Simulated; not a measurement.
Al2O3:

```
Al O
1.0
     2.39880    1.38495    4.46271
    -2.39880    1.38495    4.46271
     0.00000   -2.76990    4.46271
Al O
4 6
Direct
  0.69320 0.69320 0.69320
  0.30680 0.30680 0.30680
  0.50000 0.50000 0.50000
  0.00000 0.00000 0.00000
  0.10797 0.39604 0.72036
  0.27964 0.89203 0.60396
  0.60396 0.27964 0.89203
  0.39604 0.72036 0.10797
  0.72036 0.10797 0.39604
  0.89203 0.60396 0.27964
```

Measurements of this composition are mostly on another form, of space group No. 167.

A run of the program on this cell left the log below. Logs are shortened: lines on timing, memory, paths and dates and some standing lists are left out, and cuts for length are marked.

```text
Warning: RAYON_NUM_THREADS=4 ignored (pool sized by the plan → 4); use --threads N
Engine: dft, aarch64-unknown-linux-gnu
Pseudopotentials: kind: paw
Pseudopotential: Al, paw, valence charge 3, recommended cutoff 420 eV (normal), Al.paw
Pseudopotential: O, paw, valence charge 6, recommended cutoff 420 eV (normal), O.paw
Functional definition: PBE
  parameter kappa = 0.804
  parameter beta = 0.06672455060314922
  exchange = pbe_x(kappa = kappa, mu = beta*pi^2/3)
  correlation = pbe_c(beta = beta)
Crystal: 10 atoms, lattice volume = 88.956 Å³
Basis set: ecut = 420 eV, 1725 PW (Γ), exchange–correlation on 72×72×72 points (8 copies of the dense FFT grid, shifted against one another)
Bands: 34, of which v1, the nominal top of the filled ones, is band 24 counted from 1 (23 counted from 0)
Symmetry: 6 space group operations
Space group: R-3 (ITA 148), of the structure as read, at distance tolerance 4.5e-5 Å
k-points: 60 of 343
Non-local potential: Al, projectors of the file, l = 0: 2, l = 1: 2, l = 2: 1
Non-local potential: O, projectors of the file, l = 0: 2, l = 1: 2, l = 2: 1
PAW form: soft (Blöchl's): semilocal exchange-correlation on the pseudo side does not see the compensation charge
PAW one-centre angular grid: Al, 110 points (default); XC on 64 Gauss nodes
PAW one-centre angular grid: O, 110 points (default); XC on 64 Gauss nodes
Initial density: superposition of atomic densities (neutral atoms: chi_scale 0, normalization atom), corrected by the library's trained network
Initial wavefunctions: pseudopotential atomic-orbital guess
Functional: x = pbe(κ = 0.804, μ = 0.2195149727645171), c = pbe(β = 0.06672455060314922)
SCF iter   1: F=—  HF=-5568.889984 eV  |F-HF|=—  |Δ(HF+E_count)|=         —  Δρ=2.19e-3  dr2=2.40e-3  ethr=1.77e-3  ⟨swp⟩=7.7  Hψ=11138  notcnv=0  defer=5
preconditioner: auto → Resta (q_TF=auto, 2.462 Å⁻¹)  ε∞=3.5  [insulator: Δε(μ)=6.066 eV  Ē_g=17.409 eV  σ=0.015 eV  W_gap=1.00  n_scr=20 (ndim 8)  ℏωp=27.3 eV  f_vac=0.004  D(μ)=0.00/eV (n_scr^D=0)  ε∞_Penn≈3.5]
SCF iter   2: F=—  HF=-5568.890705 eV  |F-HF|=—  |Δ(HF+E_count)|=   7.21e-4  Δρ=1.16e-3  dr2=6.64e-4  ethr=5.00e-6  ⟨swp⟩=2.4  Hψ=4298  notcnv=0  defer=224
SCF iter   3: F=—  HF=-5568.891220 eV  |F-HF|=—  |Δ(HF+E_count)|=   5.15e-4  Δρ=2.59e-4  dr2=4.31e-5  ethr=1.38e-6  ⟨swp⟩=2.0  Hψ=3267  notcnv=0  defer=164
automatic band count: iteration 3 solves 33 bands in place of 34: the levels show a gap, and the empty bands left out lie too high to hold charge; the band table lists the bands solved (type scf.n_extra_bands for more)
SCF iter   4: F=—  HF=-5568.891244 eV  |F-HF|=—  |Δ(HF+E_count)|=   2.36e-5  Δρ=8.07e-5  dr2=4.60e-6  ethr=8.98e-8  ⟨swp⟩=2.0  Hψ=2959  notcnv=0  defer=164
SCF iter   5: F=—  HF=-5568.891246 eV  |F-HF|=—  |Δ(HF+E_count)|=   2.25e-6  Δρ=2.99e-5  dr2=6.11e-7  ethr=9.59e-9  ⟨swp⟩=2.0  Hψ=2898  notcnv=0  defer=164
SCF iter   6: F=-5568.891246 eV  HF=-5568.891246 eV  |F-HF|=4.30e-8  |Δ(HF+E_count)|=   4.23e-8  Δρ=6.10e-6  dr2=2.43e-8  ethr=2.08e-10  ⟨swp⟩=11.2  Hψ=9920  notcnv=0
SCF 1 converged in 6 iterations: F = -5568.891246 eV  dr2 = 2.43e-8
  greatest PAW one-centre occupation: 0.860 electrons in one spin orbital (limit 2), on the O atom at site 9 (counted from 0), in its partial waves of l = 0
SCF converged after 6 iterations
Free energy (F): -5568.891246 eV
Harris-Foulkes:  -5568.891246 eV  (|F-HF|=4.30e-8)
Internal energy: -5568.891246 eV  (E = F + TS)
E sigma→0 (E₀):  -5568.891246 eV
Fermi energy:    10.015748 eV
--- Per-component energies (eV) ---
  E_band       = 33.629184
  E_kinetic    = 1184.863706
  E_local      = -2145.318211  (includes V_loc(G=0)·N_el)
  E_nonlocal   = 324.668650
  E_hartree    = 800.318175
  E_xc         = -614.060883
  E_vxc        = -697.607359  (∫ρ·V_xc dr)
  E_paw        = -2822.007608  (= ΣΔE_a)
  E_vpaw       = -233.629975  (= ΣTr[D̂ρ^β])
  E_aug_tail   = 0.015196  (compensation charges beyond the density's cutoff)
  E_ewald      = -2297.370271
  E_smearing   = -0.000000  (= −TS)
  E_closure    = -0.000000  (closes the sum)
  Σ components = -5568.891246   (vs F -5568.891246, Δ=0.00e0)
--- Forces (eV/Å), atoms counted from 1 ---
  atom   1  Al    -0.00000000     0.00000000     0.04787457
  atom   2  Al     0.00000000    -0.00000000    -0.04787457
  atom   3  Al     0.00000000     0.00000000    -0.00000000
  atom   4  Al     0.00000000     0.00000000     0.00000000
  atom   5  O      0.02118791    -0.09132261     0.23054278
  atom   6  O     -0.06849375    -0.06401058    -0.23054278
  atom   7  O      0.08968166    -0.02731204    -0.23054278
  atom   8  O     -0.08968166     0.02731204     0.23054278
  atom   9  O      0.06849375     0.06401058     0.23054278
  atom  10  O     -0.02118791     0.09132261    -0.23054278
  max |Σ_I F_I| component: 2.78e-17 eV/Å
--- Stress (GPa, compression-positive) ---
        8.103290       0.000010      -0.000000
       -0.000010       8.103290      -0.000000
       -0.000000      -0.000000       7.863359
  P = ⅓ Tr σ = 8.0233 GPa (80.233 kbar)
--- Band table (eV; the first three rows and the last of 60) ---
  k-point 0: bands = ["-12.2188", "-9.8385", "-9.4983", "-9.4983", "-9.4842", "-9.4842", "0.3720", "1.4871", "1.9080", "1.9080", "2.1928", "2.5146", "2.5146", "3.9200", "4.1976", "5.5944", "5.5944", "5.9977", "5.9977", "6.2096", "6.2096", "6.9390", "6.9650", "6.9650", "13.0524", "16.0195", "17.9031", "18.7213", "18.7213", "18.7820", "19.4023", "19.7838", "19.7838"]
  k-point 1: bands = ["-12.1180", "-9.8773", "-9.6884", "-9.6390", "-9.4052", "-9.3695", "0.4329", "1.3511", "1.7061", "1.8603", "2.3848", "2.7187", "2.8624", "4.1838", "4.5246", "5.2878", "5.4531", "5.8696", "5.9990", "6.0456", "6.1000", "6.7039", "6.9291", "6.9692", "13.5114", "16.3352", "17.4704", "18.3140", "18.5733", "18.8279", "19.2615", "19.7008", "20.0352"]
  k-point 2: bands = ["-11.8290", "-10.2420", "-9.7727", "-9.7018", "-9.3996", "-9.3210", "0.5860", "1.0589", "1.7948", "1.9834", "2.3321", "3.3564", "3.5742", "4.5316", "4.7959", "4.8829", "5.1276", "5.3667", "5.6911", "5.9621", "6.1096", "6.4440", "6.8403", "6.8971", "14.5454", "16.8600", "16.9401", "17.6050", "18.1147", "18.6436", "19.1281", "19.3692", "19.8558"]
  k-point 59: bands = ["-11.7323", "-10.4454", "-9.7731", "-9.7016", "-9.3682", "-9.3274", "0.9792", "1.5303", "2.2161", "2.4410", "2.7889", "2.8865", "3.3507", "4.0012", "4.2527", "4.6916", "4.9505", "5.2253", "5.6653", "5.7397", "6.0200", "6.1107", "6.7186", "6.8664", "15.5218", "15.7281", "17.5733", "18.3001", "18.8058", "19.1136", "19.2535", "19.4943", "19.9464"]
```

What input gives this log?

Single point with PBE, no spin polarisation. The files as run (others can give the same):

input.yaml
```yaml
crystal:
  lattice:
    - [2.3988000139, 1.3849478338, 4.4627087]
    - [-2.3988000139, 1.3849478338, 4.4627087]
    - [0.0, -2.7698956675, 4.4627087]
  atoms:
    - { symbol: Al, position: [0.69319815, 0.69319815, 0.69319815] }
    - { symbol: Al, position: [0.30680185, 0.30680185, 0.30680185] }
    - { symbol: Al, position: [0.5, 0.5, 0.5] }
    - { symbol: Al, position: [0.0, 0.0, 0.0] }
    - { symbol: O, position: [0.10797252, 0.39603771, 0.72036147] }
    - { symbol: O, position: [0.27963853, 0.89202748, 0.60396229] }
    - { symbol: O, position: [0.60396229, 0.27963853, 0.89202748] }
    - { symbol: O, position: [0.39603771, 0.72036147, 0.10797252] }
    - { symbol: O, position: [0.72036147, 0.10797252, 0.39603771] }
    - { symbol: O, position: [0.89202748, 0.60396229, 0.27963853] }
hamiltonian:
  xc: pbe
  pseudopotentials: { kind: paw }
kpoints:
  mp_grid: { grid: [7, 7, 7] }
scf:
  occupations: { method: gaussian, width: 0.015 }
output:
  forces: true
  stress: true
  eigenvalues: true
```

Potentials or basis: built-in PAW.
Command:
```bash
$ dft run input.yaml --threads 4 --pin off --max-ram 11264MiB --backend cpu --events-out ev --progress --plain --runs-dir out
```

Caveat: odd divisions of the mesh miss points on the zone boundary, where band edges often lie, so the gap on the mesh can be too wide; the pressure holds a Pulay correction of +0.8 GPa for the finite cutoff.

The PBE single point behind this (10 atoms in its input) took 2.6 s (wall time) on 4 threads of Arm Neoverse V2, with a peak memory of 0.46 GiB. The host was shared with other jobs. The program was a development build.
